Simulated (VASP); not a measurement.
## NdClO under changes of volume

One of the cells (18.613 Å³/atom); the others are scaled copies at fixed shape and fractional positions:

```
Nd Cl O
1.0
     4.04461    0.00000    0.00000
     0.00000    4.04461    0.00000
     0.00000    0.00000    6.82692
Nd Cl O
2 2 2
Direct
  0.50000 0.00000 0.82000
  0.00000 0.50000 0.18000
  0.50000 0.00000 0.36000
  0.00000 0.50000 0.64000
  0.50000 0.50000 0.00000
  0.00000 0.00000 0.00000
```

| Item | Value |
| --- | --- |
| Program | VASP 6.6.1 |
| Functional | PBE |
| Potentials or basis | VASP PAW PBE potentials, release 64 (Nd, Cl, O) |
| Cutoff | 520 eV |
| k mesh | 7 × 7 × 4 |
| Occupations | fermi-dirac, width 0.05 eV |
| Spin | collinear spin, ferromagnetic start |
| Starting moments | [3.0, 3.0, 0.0, 0.0, 0.0, 0.0] μB |

```csv
volume (Å³/atom),energy over the lowest point (meV/atom),pressure (GPa),largest force (eV/Å)
17.154,19.33,6.5,0.478
17.519,7.09,4.0,0.492
17.883,0.14,1.8,0.698
18.613,0.00,-1.9,1.062
18.978,5.91,-3.5,1.222
19.343,?,?,?
```

**Question.** What does the run at 19.343 Å³/atom give?

**Answer.** Energy over the lowest point 15.25 meV/atom; pressure -4.9 GPa; largest force 1.370 eV/Å.

Worked out: A Birch-Murnaghan fit of order 3 (a polynomial in V^(-2/3)) to the other rows has its minimum at 18.25 Å³/atom with B0 = V·E''(V) = 94 GPa and B' = 4.3 at fixed shape and positions, which overstates the stiffness. It gives 15.29 meV/atom at 19.343 Å³/atom, against the run's 15.25, and -dE/dV = -4.8 GPa, against -4.9.

Energies are extrapolated to zero smearing.

Caveats: the magnetic or orbital state may not be the lowest; without U or exact exchange the f levels are misplaced, which can close gaps and shift moments and volumes; forces of over 1 eV/Å show positions far from the minimum, so gaps and moduli don't describe the material at rest (some runs).

Timing: 6 timed runs behind this (PBE equation of state; inputs of 6 atoms) took 5.1 to 6.3 min of wall time each (median 5.9 min), on one MPI rank of Intel Xeon Platinum 8488C (Sapphire Rapids). Launch command: `mpirun -np 1 vasp_std > vasp.out`. The hosts were shared with other jobs.
